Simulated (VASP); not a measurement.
# HfO2 (Fm-3m) in VASP: notebook

The runs below take HfO2 through relaxation of cell and atoms, with PBE.

Everything below comes from runs of VASP 6.6.1. Logs are shortened: lines on timing, memory, paths and dates and some standing lists are left out, and cuts for length are marked.

## 1. Starting point

It takes space group Fm-3m (No. 225, cubic). The conventional cell has a = 5.115 Å, b = 5.115 Å, c = 5.115 Å, α = 90.00°, β = 90.00°, γ = 90.00°. Hf (site symmetry m-3m) has 8 O at 2.21 Å as nearest neighbours. O (site symmetry -43m) has 4 Hf at 2.21 Å as nearest neighbours.

Measurements of this composition are mostly on another form, of space group No. 14.

## 2. Relaxation of cell and atoms, PBE

The input, INCAR:

```
ALGO     = Normal         # electronic algorithm
EDIFF    = 1E-6           # SCF threshold, eV
EDIFFG   = -0.01          # ionic threshold
ENCUT    = 600            # plane-wave cutoff, eV
GGA      = PE             # functional
IBRION   = 2              # ionic algorithm
ISIF     = 3              # what is computed and relaxed
ISMEAR   = 0              # smearing method
LASPH    = T              # aspherical terms in the spheres
LCHARG   = F              # write CHGCAR
LREAL    = F              # projectors in reciprocal space
LWAVE    = F              # write WAVECAR
NELM     = 80             # most SCF steps
NSW      = 90             # ionic steps
PREC     = Accurate       # precision mode
SIGMA    = 0.03           # smearing width, eV
```

The input, KPOINTS:

```
k-points
0
Gamma
  10 10 10
```

The input, POSCAR:

```
HfO2
1.0
    0.0000000000      2.5575000000      2.5575000000
    2.5575000000      0.0000000000      2.5575000000
    2.5575000000      2.5575000000      0.0000000000
Hf O
1 2
Direct
    0.0000000000      0.0000000000      0.0000000000
    0.2500000000      0.2500000000      0.2500000000
    0.7500000000      0.7500000000      0.7500000000
```

Potentials or basis: VASP PAW PBE potentials, release 64 (Hf_pv, O).

The run is started by

```sh
$ cat potpaw_PBE.64/Hf_pv/POTCAR potpaw_PBE.64/O/POTCAR > POTCAR
$ mpirun -np 1 vasp_std > vasp.out
```

OUTCAR:

```text
EDIFF = 1E-6
   EDIFFG = -0.01
   ENCUT = 600
   GGA = PE
   IBRION = 2
   ISIF = 3
   ISMEAR = 0
   LASPH = T
   LREAL = F
   NELM = 80
   NSW = 90
   PREC = Accurate

 ion  position               nearest neighbor table
   1  0.000  0.000  0.000-   3 2.21   3 2.21   3 2.21   2 2.21   3 2.21   2 2.21   2 2.21   2 2.21

   2  0.250  0.250  0.250-   1 2.21   1 2.21   1 2.21   1 2.21
   3  0.750  0.750  0.750-   1 2.21   1 2.21   1 2.21   1 2.21

  LATTYP: Found a face centered cubic cell.
 ALAT       =     5.1150000000

  Lattice vectors:

 A1 = (   0.0000000000,   2.5575000000,   2.5575000000)
 A2 = (   2.5575000000,   0.0000000000,   2.5575000000)
 A3 = (   2.5575000000,   2.5575000000,   0.0000000000)

Analysis of symmetry for initial positions (statically):
=====================================================================
 Subroutine PRICEL returns:
 Original cell was already a primitive cell.

 Routine SETGRP: Setting up the symmetry group for a
 face centered cubic supercell.

 Subroutine GETGRP returns: Found 48 space group operations
 (whereof 48 operations were pure point group operations)
 out of a pool of 48 trial point group operations.

The static configuration has the point symmetry O_h .

Analysis of symmetry for dynamics (positions and initial velocities):
=====================================================================
 Subroutine PRICEL returns:
 Original cell was already a primitive cell.

 Routine SETGRP: Setting up the symmetry group for a
 face centered cubic supercell.

 Subroutine GETGRP returns: Found 48 space group operations
 (whereof 48 operations were pure point group operations)
 out of a pool of 48 trial point group operations.

The dynamic configuration has the point symmetry O_h .

 Subroutine INISYM returns: Found 48 space group operations
 (whereof 48 operations are pure point group operations),
 and found     1 'primitive' translations

----------------------------------------------------------------------------------------

                                     Primitive cell

  volume of cell :      33.4562

  direct lattice vectors                    reciprocal lattice vectors
     0.000000000  2.557500000  2.557500000    -0.195503421  0.195503421  0.195503421
     2.557500000  0.000000000  2.557500000     0.195503421 -0.195503421  0.195503421
     2.557500000  2.557500000  0.000000000     0.195503421  0.195503421 -0.195503421

  length of vectors
     3.616851186  3.616851186  3.616851186     0.338621859  0.338621859  0.338621859

  position of ions in fractional coordinates (direct lattice)
     0.000000000  0.000000000  0.000000000
     0.250000000  0.250000000  0.250000000
     0.750000000  0.750000000  0.750000000

  ion indices of the primitive-cell ions
   primitive index   ion index
                 1           1
                 2           2
                 3           3

----------------------------------------------------------------------------------------

 KPOINTS: k-points

Automatic generation of k-mesh.
 Grid dimensions read from file:
 generate k-points for:   10   10   10

 Generating k-lattice:

  Cartesian coordinates                     Fractional coordinates (reciprocal lattice)
    -0.019550342  0.019550342  0.019550342     0.100000000  0.000000000  0.000000000
     0.019550342 -0.019550342  0.019550342     0.000000000  0.100000000  0.000000000
     0.019550342  0.019550342 -0.019550342     0.000000000  0.000000000  0.100000000

  Length of vectors
     0.033862186  0.033862186  0.033862186

  Shift w.r.t. Gamma in fractional coordinates (k-lattice)
     0.000000000  0.000000000  0.000000000

 Subroutine IBZKPT returns following result:
 ===========================================

 Found     47 irreducible k-points:

 Following reciprocal coordinates:
            Coordinates               Weight
  0.000000  0.000000  0.000000      1.000000
  0.100000  0.000000  0.000000      8.000000
  0.200000  0.000000  0.000000      8.000000
  0.300000  0.000000  0.000000      8.000000
  0.400000  0.000000  0.000000      8.000000
  0.500000  0.000000  0.000000      4.000000
[... 16 lines left out ...]
  0.300000  0.300000  0.000000      6.000000
  0.400000  0.300000  0.000000     24.000000
 [... further k-points ...]
   k-points           NKPTS =     47   k-points in BZ     NKDIM =     47   number of bands    NBANDS=     15
   number of dos      NEDOS =    301   number of ions     NIONS =      3
   total plane-waves  NPLWV =  27000
   dimension x,y,z NGX =    30 NGY =   30 NGZ =   30
   dimension x,y,z NGXF=    60 NGYF=   60 NGZF=   60
   ions per type =               1   2
   NGX,Y,Z   is equivalent  to a cutoff of  13.79, 13.79, 13.79 a.u.
   NGXF,Y,Z  is equivalent  to a cutoff of  27.58, 27.58, 27.58 a.u.
 SYSTEM =  unknown system
   PREC   = accura    normal or accurate (medium, high low for compatibility)
   ISTART =      0    job   : 0-new  1-cont  2-samecut
   ICHARG =      2    charge: 1-file 2-atom 10-const
   ISPIN  =      1    spin polarized calculation?
   LNONCOLLINEAR =      F non collinear calculations
   LSORBIT =      F    spin-orbit coupling
   LASPH  =      T    aspherical Exc in radial PAW
   ENCUT  =  600.0 eV  44.10 Ry    6.64 a.u.   7.22  7.22  7.22*2*pi/ulx,y,z
   NELM   =     80;   NELMIN=  2; NELMDL= -5     # of ELM steps
   EDIFF  = 0.1E-05   stopping-criterion for ELM
   LREAL  =      F    real-space projection
   EDIFFG = -.1E-01   stopping-criterion for IOM
   NSW    =     90    number of steps for IOM
   IBRION =      2    ionic relax: 0-MD 1-quasi-New 2-CG
   NFREE  =      1    steps in history (QN), initial steepest desc. (CG)
   ISIF   =      3    stress and relaxation
   ISYM   =      2    0-nonsym 1-usesym 2-fastsym
   POTIM  = 0.5000    time-step for ionic-motion
   TEBEG  =    0.0;   TEEND  =   0.0 temperature during run
   PSTRESS=    0.0 pullay stress
   NELECT =      22.0000    total number of electrons
   NUPDOWN=      -1.0000    fix difference up-down
   EMIN   =  10.00;   EMAX   =-10.00  energy-range for DOS
   EFERMI =   0.00;   METHOD = LEGACY
   ISMEAR =     0;   SIGMA  =   0.03  broadening in eV -4-tet -1-fermi 0-gaus
   EFERMI_NEDOS =   21; number of points for ismear=-14 and -15
   IALGO  =     38    algorithm
   IMIX   =      4    mixing-type and parameters
     AMIX     =   0.40;   BMIX     =  1.00
     AMIX_MAG =   1.60;   BMIX_MAG =  1.00
  volume/ion in A,a.u.               =      11.15        75.26
  Fermi-wavevector in a.u.,A,eV,Ry     =   1.423607  2.690227 27.574337  2.026657
  Thomas-Fermi vector in A             =   2.544186
   LORBIT       =      0    0 simple, 1 ext, 2 COOP (PROOUT), +10 PAW based schemes
   GGA     = PE    functional components
   LHFCALC =     F    Hartree Fock is set to
   AEXX    =    0.0000 exact exchange contribution
   IVDW    =     0    specifies the selected vdW correction
   LEPSILON=     F    determine dielectric tensor
   LRPA    =     F    only Hartree local field effects (RPA)
 conjugate gradient relaxation of ions
 non-spin polarized calculation
 Gauss-broadening in eV      SIGMA  =   0.03
  energy-cutoff  :      600.00
  volume of cell :       33.46
 maximum number of plane-waves:      1139
 NGX is ok and might be reduce to    30
   NGX = 15   NGY = 15   NGZ = 15

--------------------------------------- Ionic step        1  -------------------------------------------

 number of electron      21.9999993 magnetization

 Free energy of the ion-electron system (eV)
  ---------------------------------------------------
  ext. energy  EPLUGINS =         0.00000000
  ---------------------------------------------------
  free energy    TOTEN  =       -30.23889493 eV

  energy without entropy =      -30.23889493  energy(sigma->0) =      -30.23889493

------------------------ aborting loop because EDIFF is reached ----------------------------------------

  FORCE on cell =-STRESS in cart. coord.  units (eV):
  Direction    XX          YY          ZZ          XY          YZ          ZX
  --------------------------------------------------------------------------------------
  -------------------------------------------------------------------------------------
  Total       -1.3014527     -1.3014527     -1.3014527      0.0000000     -0.0000000      0.0000000
  in kB      -62.3249651    -62.3249651    -62.3249651      0.0000000     -0.0000000      0.0000000
  external PRESSURE =     -62.3249651 kB  Pullay stress =       0.0000000 kB

 VOLUME and BASIS-vectors are now :
 -----------------------------------------------------------------------------
  energy-cutoff  :      600.00
  volume of cell :       33.46
      direct lattice vectors                 reciprocal lattice vectors
     0.000000000  2.557500000  2.557500000    -0.195503421  0.195503421  0.195503421
     2.557500000  0.000000000  2.557500000     0.195503421 -0.195503421  0.195503421
     2.557500000  2.557500000  0.000000000     0.195503421  0.195503421 -0.195503421
[... 38 lines left out ...]
 POSITION                                       TOTAL-FORCE (eV/Angst)
 -----------------------------------------------------------------------------------
      2.50398      0.00000      2.50398        -0.000000      0.000000      0.000000
      1.25199      1.25199      1.25199         0.000000      0.000000      0.000000
      3.75596      3.75596      3.75596        -0.000000     -0.000000     -0.000000
 -----------------------------------------------------------------------------------
    total drift:                                0.000000     -0.000000      0.000000

  FREE ENERGIE OF THE ION-ELECTRON SYSTEM (eV)
  ---------------------------------------------------
  free  energy   TOTEN  =       -30.2195523790 eV

  energy  without entropy=      -30.2195523790  energy(sigma->0) =      -30.21955238

--------------------------------------- Ionic step        3  -------------------------------------------

 number of electron      21.9999997 magnetization

 Free energy of the ion-electron system (eV)
  ---------------------------------------------------
  ext. energy  EPLUGINS =         0.00000000
  ---------------------------------------------------
  free energy    TOTEN  =       -30.25614259 eV

  energy without entropy =      -30.25614259  energy(sigma->0) =      -30.25614259

 E-fermi :   4.4087     XC(G=0): -11.8354

 val. band max:        4.2718503367   @ k =   0.5000   0.5000   0.0000
 cond. band min:       8.0737221179   @ k =   0.5000   0.5000   0.0000
 fundamental gap:      3.8018717812
 Fermi energy:         4.4086829786

 k-point     1 :       0.0000    0.0000    0.0000
  band No.  band energies     occupation
      1     -25.4168      2.00000
      2     -25.4168      2.00000
      3     -25.4168      2.00000
      4     -14.4557      2.00000
      5     -11.4265      2.00000
      6      -1.0666      2.00000
      7      -1.0666      2.00000
      8      -1.0666      2.00000
      9       3.6648      2.00000
     10       3.6648      2.00000
     11       3.6648      2.00000
     12       8.1533      0.00000
     13       8.1533      0.00000
     14      10.1063      0.00000
     15      14.6872      0.00000
[... 397 lines left out ...]
 k-point    24 :       0.4000    0.3000    0.0000
  band No.  band energies     occupation
      1     -25.7823      2.00000
      2     -25.5280      2.00000
      3     -25.5114      2.00000
      4     -12.8023      2.00000
      5     -12.4753      2.00000
      6      -1.1609      2.00000
      7       0.1808      2.00000
      8       0.1900      2.00000
      9       2.8265      2.00000
     10       3.1600      2.00000
     11       3.1770      2.00000
     12       8.5576      0.00000
     13       9.3494      0.00000
     14      11.9809      0.00000
     15      12.4087      0.00000

 [... further k-points ...]

------------------------ aborting loop because EDIFF is reached ----------------------------------------

  FORCE on cell =-STRESS in cart. coord.  units (eV):
  Direction    XX          YY          ZZ          XY          YZ          ZX
  --------------------------------------------------------------------------------------
  -------------------------------------------------------------------------------------
  Total       -0.0019600     -0.0019600     -0.0019600     -0.0000000      0.0000000      0.0000000
  in kB       -0.0963331     -0.0963331     -0.0963331     -0.0000000      0.0000000      0.0000000
  external PRESSURE =      -0.0963331 kB  Pullay stress =       0.0000000 kB

 VOLUME and BASIS-vectors are now :
 -----------------------------------------------------------------------------
  energy-cutoff  :      600.00
  volume of cell :       32.60
      direct lattice vectors                 reciprocal lattice vectors
    -0.000000000  2.535455312  2.535455312    -0.197203239  0.197203239  0.197203239
     2.535455312  0.000000000  2.535455312     0.197203239 -0.197203239  0.197203239
     2.535455312  2.535455312  0.000000000     0.197203239  0.197203239 -0.197203239

 POSITION                                       TOTAL-FORCE (eV/Angst)
 -----------------------------------------------------------------------------------
      0.00000      0.00000      0.00000        -0.000000     -0.000000      0.000000
      1.26773      1.26773      1.26773        -0.000000     -0.000000     -0.000000
      3.80318      3.80318      3.80318         0.000000      0.000000      0.000000
 -----------------------------------------------------------------------------------
    total drift:                                0.000000     -0.000000      0.000000

  FREE ENERGIE OF THE ION-ELECTRON SYSTEM (eV)
  ---------------------------------------------------
  free  energy   TOTEN  =       -30.2561425867 eV

  energy  without entropy=      -30.2561425867  energy(sigma->0) =      -30.25614259

 reached required accuracy - stopping structural energy minimisation
```

Wall time 78 s (1 thread of Intel Xeon Platinum 8259CL at 2.50GHz (Skylake/Cascade Lake), shared host); peak memory 0.19 GiB.

Results:

```
Free energy                            : -30.2561 eV
Relaxed volume                         : 10.87 Å³/atom
Relaxed cell                           : a = 3.586 Å, b = 3.586 Å, c = 3.586 Å, α = 60.00°, β = 60.00°, γ = 60.00°
Space group after relaxing (to 0.05 Å) : Fm-3m (No. 225)
Energy gained by relaxing              : 5.7 meV/atom
Ionic steps                            : 3
Pressure after relaxing                : 0.0 GPa
Band gap on the k mesh                 : 3.80 eV, direct
```

The path:
```
step  energy change (eV)  largest force (eV/Å)  pressure (GPa)  volume (Å³)
   1              0.0000                0.0000           -6.23        33.46
   2              0.0193                0.0000           10.18        31.40
   3             -0.0172                0.0000           -0.01        32.60
```

Final structure:
```yaml
crystal:
  lattice:
    - [0.00000, 2.53546, 2.53546]
    - [2.53546, 0.00000, 2.53546]
    - [2.53546, 2.53546, 0.00000]
  atoms:
    - { symbol: Hf, position: [0.00000, 0.00000, 0.00000] }
    - { symbol: O, position: [0.25000, 0.25000, 0.25000] }
    - { symbol: O, position: [0.75000, 0.75000, 0.75000] }
```

Levels at points of the mesh, in eV from the valence-band top:
```
           k point  band 9  band 10  band 11  band 12  band 13  band 14
(0.00, 0.00, 0.00)   -0.61    -0.61    -0.61     3.88     3.88     5.83
(0.50, 0.00, 0.00)   -2.73    -1.83    -1.83     4.61     4.61     6.98
(0.50, 0.50, 0.00)   -1.53    -1.53     0.00     3.80     5.50     6.63
```

Caveat: spin-orbit coupling is left out, which moves the levels of the heavy elements.

## 3. Relaxation of cell and atoms, PBE

This run uses another cell than the first one, of 10.87 Å³/atom, 0.974 times its volume.

INCAR, as its differences from that of step 2:

```diff
@@ -1,4 +1,4 @@
 ALGO     = Normal         # electronic algorithm
-EDIFF    = 1E-6           # SCF threshold, eV
-EDIFFG   = -0.01          # ionic threshold
+EDIFF    = 1E-7           # SCF threshold, eV
+EDIFFG   = -0.005         # ionic threshold
 ENCUT    = 600            # plane-wave cutoff, eV
```

KPOINTS is that of step 2.

The input, POSCAR:

```
HfO2                                    
1.0
   -0.0000000000      2.5354553124      2.5354553124
    2.5354553124      0.0000000000      2.5354553124
    2.5354553124      2.5354553124      0.0000000000
  Hf              O             
     1     2
Direct
     0.0000000000000000    0.0000000000000000    0.0000000000000000
     0.2500000000000000    0.2500000000000000    0.2500000000000000
     0.7500000000000000    0.7500000000000000    0.7500000000000000
```

Potentials or basis: VASP PAW PBE potentials, release 64 (Hf_pv, O).

The run is started by

```sh
$ cat potpaw_PBE.64/Hf_pv/POTCAR potpaw_PBE.64/O/POTCAR > POTCAR
$ mpirun -np 1 vasp_std > vasp.out
```

It took 32 s on 1 thread of Intel Xeon Platinum 8259CL at 2.50GHz (Skylake/Cascade Lake), shared host; peak memory 0.18 GiB.

It converged, with:

```
Free energy             : -30.2536 eV
Pressure after relaxing : 0.0 GPa
Band gap on the k mesh  : 3.80 eV, direct
```

Final structure:
```yaml
crystal:
  lattice:
    - [0.00000, 2.53546, 2.53546]
    - [2.53546, 0.00000, 2.53546]
    - [2.53546, 2.53546, 0.00000]
  atoms:
    - { symbol: Hf, position: [0.00000, 0.00000, 0.00000] }
    - { symbol: O, position: [0.25000, 0.25000, 0.25000] }
    - { symbol: O, position: [0.75000, 0.75000, 0.75000] }
```

Levels at points of the mesh, in eV from the valence-band top:
| k point | band 8 | band 9 | band 10 | band 11 | band 12 | band 13 | band 14 | band 15 |
| --- | --- | --- | --- | --- | --- | --- | --- | --- |
| (0.00, 0.00, 0.00) | -5.34 | -0.61 | -0.61 | -0.61 | 3.88 | 3.88 | 5.83 | 10.42 |
| (0.50, 0.00, 0.00) | -3.04 | -2.73 | -1.83 | -1.83 | 4.61 | 4.61 | 6.98 | 9.07 |
| (0.50, 0.50, 0.00) | -3.46 | -1.53 | -1.53 | 0.00 | 3.80 | 5.50 | 6.63 | 8.16 |

Caveat: the relaxation stopped at its first step, so nothing moved; spin-orbit coupling is left out, which moves the levels of the heavy elements. A k mesh can miss the band edges.
